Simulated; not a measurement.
Sc2BC2:

```
CELL_PARAMETERS angstrom
-1.66295 1.66295 5.33705
1.66295 -1.66295 5.33705
1.66295 1.66295 -5.33705
ATOMIC_POSITIONS crystal
Sc 0.65241 0.65241 0.00000
Sc 0.34759 0.34759 0.00000
C 0.86184 0.86184 0.00000
C 0.13816 0.13816 0.00000
B 0.00000 0.00000 0.00000
```

- Program: an electronic-structure code
- Task: single point
- Functional: PBE
- Potentials or basis: built-in PAW
- Cutoff: 420 eV (not typed: the program's choice for these potentials)
- k mesh: 11 × 11 × 11
- Occupations: fermi-dirac, width 0.05 eV
- Spin: no spin polarisation

On this cell: pressure 1.4 GPa; largest force 0.285 eV/Å; band gap on the k mesh none (metal or under the smearing width).

The same run follows on a disturbed copy (atoms moved at random, drawn with an rms of 0.05 Å):

```
Sc C B
1.0
    -1.66295    1.66295    5.33705
     1.66295   -1.66295    5.33705
     1.66295    1.66295   -5.33705
Sc C B
2 2 1
Direct
  0.65569 0.65251 0.00995
  0.35271 0.35228 0.01735
  0.84547 0.86951 0.99769
  0.14539 0.15198 0.01874
  0.01158 0.99270 0.00242
```

Question: What changes?

Answer: The energy (extrapolated to zero smearing) moves by +12.5 meV/atom; pressure 0.6 GPa; largest force 1.205 eV/Å; band gap on the k mesh none (metal or under the smearing width).

Forces on the atoms (eV/Å):
```
Sc   0.123 -0.077  0.096
Sc  -0.008 -0.313  0.472
C   -0.239  0.572  0.842
C   -0.296  0.083 -0.312
B    0.420 -0.265 -1.098
```

Stress tensor (GPa, compression positive):
```
 1.69  0.03 -0.12
 0.03  1.55  0.19
-0.12  0.19 -1.50
```

Of two timed runs behind this (PBE single point; inputs of 5 atoms), the shorter needed 4.2 s of wall time and the longer 39 s, on 2 threads of Arm Neoverse V1. Launch command: `dft run input.yaml --threads 2 --pin off --max-ram 5120MiB --backend cpu --events-out ev --progress --plain --runs-dir out`. The hosts were shared, so the times are rough. The program was a development build.
